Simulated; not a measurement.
Crystal: Zn2SeS.

```xyz
4
Lattice="1.9537 1.1280 6.3837 -1.9537 1.1280 6.3837 0.0000 -2.2560 6.3837" Properties=species:S:1:pos:R:3 pbc="T T T"
Se    0.0000    0.0000   11.9603
Zn    0.0000    0.0000    9.5061
Zn    0.0000    0.0000    0.0717
S     0.0000    0.0000    2.4006
```

The cell comes from a database or a generator and needn't be the stable form of this composition.

Base run:

```yaml
Program: an electronic-structure code
Functional: r2SCAN0
Potentials_or_basis: built-in PAW
Cutoff: 500 eV
Density_cutoff: 2000 eV
k_mesh: 5 × 5 × 5
Occupations: fermi-dirac, width 0.05 eV
Spin: no spin polarisation
```

Its results: band gap on the k mesh 3.62 eV, direct; largest force 0.024 eV/Å.

Problem. The run is repeated on the same cell with these changes: functional from r2SCAN0 to r2SCAN. What comes out?

Solution. Band gap on the k mesh 2.04 eV, direct; largest force 0.022 eV/Å.

r2SCAN0 gives the wider gap, since exact exchange removes part of the self-interaction.

Caveats: odd divisions of the mesh miss points on the zone boundary, where band edges often lie, so the gap on the mesh can be too wide; the PAW data sets come from PBE, with cores solved anew for the run's functional, which leaves a small shift of forces and pressure; the density of states is complete only up to the lowest level of the last band computed.

A k mesh can miss the band edges.

Not every run made on this cell is shown here.

Timing: of two timed runs behind this (inputs of 4 atoms), the shorter took 10 s of wall time and the longer 74 s, on 2 threads of Intel Xeon 6975P-C (Granite Rapids). Launch command: `dft run input.yaml --threads 2 --pin off --max-ram 5632MiB --backend cpu --events-out ev --progress --plain --runs-dir out`. The hosts were shared, and the program was a development build.
